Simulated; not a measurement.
# Mo: single points about a listed cell

How do energy, forces, pressure and gap of Mo change under random distortions, further strains and shifts, swapped elements, distortions that keep the symmetry, other functionals? Each case is one self-consistent run.

Computed with an electronic-structure code (DFT PBE, scalar-relativistic, plane waves, PAW, unless a step's input says otherwise).

1 further run of the same task is left out (set aside as unsound or not needed).

## (1) The starting structure

It takes space group Fm-3m (No. 225, cubic). The conventional cell has a = 4.030 Å, b = 4.030 Å, c = 4.030 Å, α = 90.00°, β = 90.00°, γ = 90.00°. Around Mo (site symmetry m-3m) lie 12 Mo at 2.85 Å.

Structure file:

```
Mo
1.0
     0.00000    2.01500    2.01500
     2.01500    0.00000    2.01500
     2.01500    2.01500    0.00000
Mo
1
Direct
  0.00000 0.00000 0.00000
```

The structure comes from the Crystallography Open Database.

## (2) One element swapped, cell strained: Mo → Pd, first probe

What differs from the listed cell: Pd takes all sites of Mo, and lengths are scaled by 0.942 as a first guess of the size; strain xx, yy, zz, yz, xz, xy = -1.4, -1.4, -1.4, +0.0, +0.0, +0.0 %.

File input.yaml:

```yaml
crystal:
  lattice:
    - [0.0, 1.8698441104, 1.8698441104]
    - [1.8698441104, 0.0, 1.8698441104]
    - [1.8698441104, 1.8698441104, 0.0]
  atoms:
    - { symbol: Pd, position: [0.0, 0.0, 0.0] }
basis:
  ecutwfc: 420
kpoints:
  mp_grid: { grid: [8, 8, 8] }
hamiltonian:
  xc: pbe
scf:
  occupations: { method: gaussian, width: 0.1 }
output:
  forces: true
  stress: true
  eigenvalues: true
```

Started as:

```sh
dft run input.yaml --threads 1 --pin off --max-ram 1331MiB --backend cpu --events-out ev --progress --plain --runs-dir out
```

Log (excerpt; [...] marks lines left out):

```text
Warning: RAYON_NUM_THREADS=1 ignored (pool sized by the plan → 1); use --threads N
[...]
Pseudopotentials: kind: paw
Pseudopotential: Pd, paw, valence charge 18, recommended cutoff 420 eV (normal), Pd.paw
Functional definition: PBE
[...]
Crystal: 1 atoms, lattice volume = 13.075 Å³
Basis set: ecut = 420 eV, 259 PW (Γ), exchange–correlation on 36×36×36 points (8 copies of the dense FFT grid, shifted against one another)
Bands: 13, of which v1, the nominal top of the filled ones, is band 9 counted from 1 (8 counted from 0)
Symmetry: 48 space group operations
Space group: Fm-3m (ITA 225), of the structure as read, at distance tolerance 2.4e-5 Å
k-points: 29 of 512
[...]
SCF iter   1: F=—  HF=-6972.580841 eV  |F-HF|=—  |Δ(HF+E_count)|=         —  Δρ=9.79e-3  dr2=9.12e-3  ethr=1.77e-3  ⟨swp⟩=5.0  Hψ=2179  notcnv=0
[...]
SCF iter   6: F=-6972.578574 eV  HF=-6972.578574 eV  |F-HF|=3.55e-11  |Δ(HF+E_count)|=   1.61e-8  Δρ=8.27e-7  dr2=2.70e-11  ethr=3.12e-11  ⟨swp⟩=1.9  Hψ=1176  notcnv=0
[...]
SCF converged after 6 iterations
Free energy (F): -6972.578574 eV
[...]
E sigma→0 (E₀):  -6972.572575 eV
Entropy (-TS):   -0.011999 eV (-11.999 meV/atom)
Fermi energy:    23.376914 eV
[...]
--- Forces (eV/Å), atoms counted from 1 ---
  atom   1  Pd    -0.00000000     0.00000000     0.00000000
[...]
--- Stress (GPa, compression-positive) ---
       42.247853      -0.000000       0.000000
        0.000000      42.247853      -0.000000
       -0.000000       0.000000      42.247853
  P = ⅓ Tr σ = 42.2479 GPa (422.479 kbar)
--- Band table (eV; the first three rows and the last of 29) ---
  k-point 0: bands = ["-61.2353", "-26.6288", "-26.6288", "-26.6288", "15.1342", "19.8412", "19.8412", "19.8412", "21.8006", "21.8006", "40.2263", "45.5894", "45.5894"]
[...]
```

It took 0.36 s on 1 thread of an x86-64 CPU, shared host; peak memory 0.36 GiB.

## (3) Substitution of an element, cell strained: Mo → Pd

input.yaml, as its differences from that of step 2:

```diff
@@ -10,3 +10,3 @@
 kpoints:
-  mp_grid: { grid: [8, 8, 8] }
+  mp_grid: { grid: [20, 20, 20] }
 hamiltonian:
@@ -19 +19,2 @@
   eigenvalues: true
+  populations: true
```

Started as:

```sh
dft run input.yaml --threads 1 --pin off --max-ram 1331MiB --backend cpu --events-out ev --progress --plain --runs-dir out
```

Log (excerpt; [...] marks lines left out):

```text
Warning: RAYON_NUM_THREADS=1 ignored (pool sized by the plan → 1); use --threads N
[...]
[... 3 set-up lines as earlier in the session ...]
[...]
Crystal: 1 atoms, lattice volume = 13.075 Å³
Basis set: ecut = 420 eV, 259 PW (Γ), exchange–correlation on 36×36×36 points (8 copies of the dense FFT grid, shifted against one another)
Bands: 13, of which v1, the nominal top of the filled ones, is band 9 counted from 1 (8 counted from 0)
[... 2 set-up lines as earlier in the session ...]
k-points: 256 of 8000
[...]
SCF iter   1: F=—  HF=-6972.610871 eV  |F-HF|=—  |Δ(HF+E_count)|=         —  Δρ=3.79e-3  dr2=1.44e-3  ethr=1.77e-3  ⟨swp⟩=5.0  Hψ=19379  notcnv=0
[...]
SCF iter   6: F=-6972.610687 eV  HF=-6972.610687 eV  |F-HF|=2.73e-12  |Δ(HF+E_count)|=   2.52e-9  Δρ=4.49e-7  dr2=4.54e-12  ethr=4.74e-12  ⟨swp⟩=1.0  Hψ=9635  notcnv=0
[...]
SCF converged after 6 iterations
Free energy (F): -6972.610687 eV
[...]
E sigma→0 (E₀):  -6972.605579 eV
Entropy (-TS):   -0.010216 eV (-10.216 meV/atom)
Fermi energy:    23.234692 eV
[...]
--- Forces (eV/Å), atoms counted from 1 ---
  atom   1  Pd    -0.00000000     0.00000000     0.00000000
[...]
--- Stress (GPa, compression-positive) ---
       41.033310       0.000000       0.000000
        0.000000      41.033310      -0.000000
       -0.000000       0.000000      41.033310
  P = ⅓ Tr σ = 41.0333 GPa (410.333 kbar)
--- Band table (eV; the first three rows and the last of 256) ---
  k-point 0: bands = ["-61.3081", "-26.6965", "-26.6965", "-26.6965", "15.1307", "19.7950", "19.7950", "19.7950", "21.7563", "21.7563", "40.2181", "45.5909", "45.5909"]
[...]
--- Löwdin populations: 1 site ---
  site symbol       q [e]
     0     Pd     17.3484
  spilling = 0.036203 (of n_electrons = 18.000000)
```

Wall time 1.8 s (1 thread of an x86-64 CPU, shared host); peak memory 0.43 GiB.

Per atom:

```
atom  Löwdin electrons
 Pd1             17.35
```

The Löwdin counts miss 0.65 of the 18 electrons, which the atomic orbitals do not span, so they are no charges.

## (4) Random moves and strain, cell strained

What differs from the listed cell: strain xx, yy, zz, yz, xz, xy = +1.8, +2.0, +2.2, +0.5, +0.0, -0.1 %.

File input.yaml:

```yaml
crystal:
  lattice:
    - [-0.00304265, 2.0659392, 2.0685587]
    - [2.0513103, 0.00723385, 2.0582822]
    - [2.04867065, 2.05302305, 0.0098735]
  atoms:
    - { symbol: Mo, position: [0.0, 0.0, 0.0] }
basis:
  ecutwfc: 420
kpoints:
  mp_grid: { grid: [16, 16, 16] }
hamiltonian:
  xc: pbe
scf:
  occupations: { method: gaussian, width: 0.1 }
output:
  forces: true
  stress: true
  eigenvalues: true
```

Started as:

```sh
dft run input.yaml --threads 1 --pin off --max-ram 1331MiB --backend cpu --events-out ev --progress --plain --runs-dir out
```

Log (excerpt; [...] marks lines left out):

```text
Warning: RAYON_NUM_THREADS=1 ignored (pool sized by the plan → 1); use --threads N
[...]
[... 1 set-up line as earlier in the session ...]
Pseudopotential: Mo, paw, valence charge 14, recommended cutoff 420 eV (normal), Mo.paw
[... 1 set-up line as earlier in the session ...]
[...]
Crystal: 1 atoms, lattice volume = 17.363 Å³
Basis set: ecut = 420 eV, 331 PW (Γ), exchange–correlation on 40×40×40 points (8 copies of the dense FFT grid, shifted against one another)
Bands: 11, of which v1, the nominal top of the filled ones, is band 7 counted from 1 (6 counted from 0)
Symmetry: 2 space group operations
Space group: P-1 (ITA 2), of the structure as read, at distance tolerance 2.6e-5 Å
k-points: 2052 of 4096
[...]
SCF iter   1: F=—  HF=-4955.529149 eV  |F-HF|=—  |Δ(HF+E_count)|=         —  Δρ=3.76e-3  dr2=2.48e-3  ethr=1.77e-3  ⟨swp⟩=5.0  Hψ=131971  notcnv=0
[...]
SCF iter   6: F=-4955.528518 eV  HF=-4955.528518 eV  |F-HF|=2.73e-11  |Δ(HF+E_count)|=  3.84e-10  Δρ=7.07e-7  dr2=3.38e-11  ethr=6.65e-12  ⟨swp⟩=1.3  Hψ=70302  notcnv=0
[...]
SCF converged after 6 iterations
Free energy (F): -4955.528518 eV
[...]
E sigma→0 (E₀):  -4955.524827 eV
Entropy (-TS):   -0.007382 eV (-7.382 meV/atom)
Fermi energy:    18.260905 eV
[...]
--- Forces (eV/Å), atoms counted from 1 ---
  atom   1  Mo     0.00000000     0.00000000     0.00000000
[...]
--- Stress (GPa, compression-positive) ---
      -16.583939      -0.099914      -0.012596
       -0.099914     -16.114046       0.348340
       -0.012596       0.348340     -15.849917
  P = ⅓ Tr σ = -16.1826 GPa (-161.826 kbar)
--- Band table (eV; the first three rows and the last of 2052) ---
  k-point 0: bands = ["-42.5034", "-16.0002", "-15.9870", "-15.9761", "11.7915", "17.5711", "17.6700", "17.7197", "20.0081", "20.0516", "31.2137"]
[...]
```

Run time: 13 s. Hardware: 1 thread of an x86-64 CPU, shared host; peak memory 0.77 GiB.

## (5) A change within the space group

Against the listed cell: strain xx, yy, zz, yz, xz, xy = +3.7, +3.7, +3.7, +0.0, +0.0, +0.0 %.

File input.yaml:

```yaml
crystal:
  lattice:
    - [0.0, 2.08989755, 2.08989755]
    - [2.08989755, 0.0, 2.08989755]
    - [2.08989755, 2.08989755, 0.0]
  atoms:
    - { symbol: Mo, position: [0.0, 0.0, 0.0] }
basis:
  ecutwfc: 420
kpoints:
  mp_grid: { grid: [18, 18, 18] }
hamiltonian:
  xc: pbe
scf:
  occupations: { method: gaussian, width: 0.1 }
output:
  forces: true
  stress: true
  eigenvalues: true
```

Started as:

```sh
dft run input.yaml --threads 1 --pin off --max-ram 1331MiB --backend cpu --events-out ev --progress --plain --runs-dir out
```

Log (excerpt; [...] marks lines left out):

```text
Warning: RAYON_NUM_THREADS=1 ignored (pool sized by the plan → 1); use --threads N
[...]
[... 3 set-up lines as earlier in the session ...]
[...]
Crystal: 1 atoms, lattice volume = 18.256 Å³
Basis set: ecut = 420 eV, 339 PW (Γ), exchange–correlation on 40×40×40 points (8 copies of the dense FFT grid, shifted against one another)
Bands: 11, of which v1, the nominal top of the filled ones, is band 7 counted from 1 (6 counted from 0)
[... 1 set-up line as earlier in the session ...]
Space group: Fm-3m (ITA 225), of the structure as read, at distance tolerance 2.6e-5 Å
k-points: 195 of 5832
[...]
SCF iter   1: F=—  HF=-4955.416393 eV  |F-HF|=—  |Δ(HF+E_count)|=         —  Δρ=3.55e-3  dr2=2.35e-3  ethr=1.77e-3  ⟨swp⟩=5.0  Hψ=12563  notcnv=0
[...]
SCF iter   6: F=-4955.415860 eV  HF=-4955.415860 eV  |F-HF|=3.09e-11  |Δ(HF+E_count)|=   6.30e-9  Δρ=1.60e-6  dr2=1.32e-10  ethr=9.74e-11  ⟨swp⟩=2.3  Hψ=6812  notcnv=0
[...]
SCF converged after 6 iterations
Free energy (F): -4955.415860 eV
[...]
E sigma→0 (E₀):  -4955.411941 eV
Entropy (-TS):   -0.007839 eV (-7.839 meV/atom)
Fermi energy:    17.181940 eV
[...]
--- Forces (eV/Å), atoms counted from 1 ---
  atom   1  Mo    -0.00000000     0.00000000    -0.00000000
[...]
--- Stress (GPa, compression-positive) ---
      -23.773441      -0.000000       0.000000
       -0.000000     -23.773441      -0.000000
       -0.000000       0.000000     -23.773441
  P = ⅓ Tr σ = -23.7734 GPa (-237.734 kbar)
--- Band table (eV; the first three rows and the last of 195) ---
  k-point 0: bands = ["-43.6193", "-17.1776", "-17.1776", "-17.1776", "10.8875", "16.6327", "16.6327", "16.6327", "18.8370", "18.8370", "30.0854"]
[...]
```

It took 1.3 s on 1 thread of an x86-64 CPU, shared host; peak memory 0.42 GiB.

(Continued in part 2 of 2.)
